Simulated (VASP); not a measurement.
A run of VASP 6.6.1 is set up as follows.

File INCAR:

```
  PREC = Accurate
  ENCUT = 520
  EDIFF = 1E-6
  ISMEAR = 0
  SIGMA = 0.1
  LREAL = False
  LASPH = True
  NELM = 100
  ALGO = Normal
  ISIF = 2
  LWAVE = False
  LCHARG = False
  METAGGA = RSCAN
  LMIXTAU = True
  ICORELEVEL = 1
  AMIX = 0.2
  BMIX = 1E-4
  AMIX_MAG = 0.8
  BMIX_MAG = 1E-4
```

File KPOINTS:

```
regular mesh
0
Gamma
  8 8 4
```

File POSCAR:

```
LiTiTe2
1.0
    4.0021455302      0.0000000000      0.0000000000
   -2.0010727651      3.4659596988      0.0000000000
    0.0000000000      0.0000000000      6.8785479800
Te Ti Li
2 1 1
Direct
    0.6778430000      0.3377210000      0.7449870000
    0.3230820000      0.6939960000      0.2460980000
    0.0035940000      0.0039050000      0.0191660000
    0.0162530000      0.0113360000      0.5071440000
```

Potentials or basis: VASP PAW PBE potentials, release 64 (Te, Ti_pv, Li_sv).

Launch:

```sh
$ cat potpaw_PBE.64/Te/POTCAR potpaw_PBE.64/Ti_pv/POTCAR potpaw_PBE.64/Li_sv/POTCAR > POTCAR
$ mpirun -np 1 vasp_std > vasp.out
```

Problem. Predict the band gap on the k mesh.

Solution. None (metal or under the smearing width).

Problem. Estimate the largest force.

Solution. 1.539 eV/Å.

Forces in eV/Å, atoms in the order of the input:
```
Te  -0.136  0.093  1.354
Te   0.591 -0.387  0.053
Ti  -0.350  0.269 -1.475
Li  -0.104  0.025  0.067
```

Caveat: the PAW data sets were made with another functional, which shifts forces and pressure a little. The run has no spin-orbit coupling, so splittings on Te are missing.

Run time: the VASP run behind this (4 atoms in its input) took 7.8 min of wall time on one MPI rank of Intel Xeon 6975P-C (Granite Rapids). The host was shared, so the time is rough.
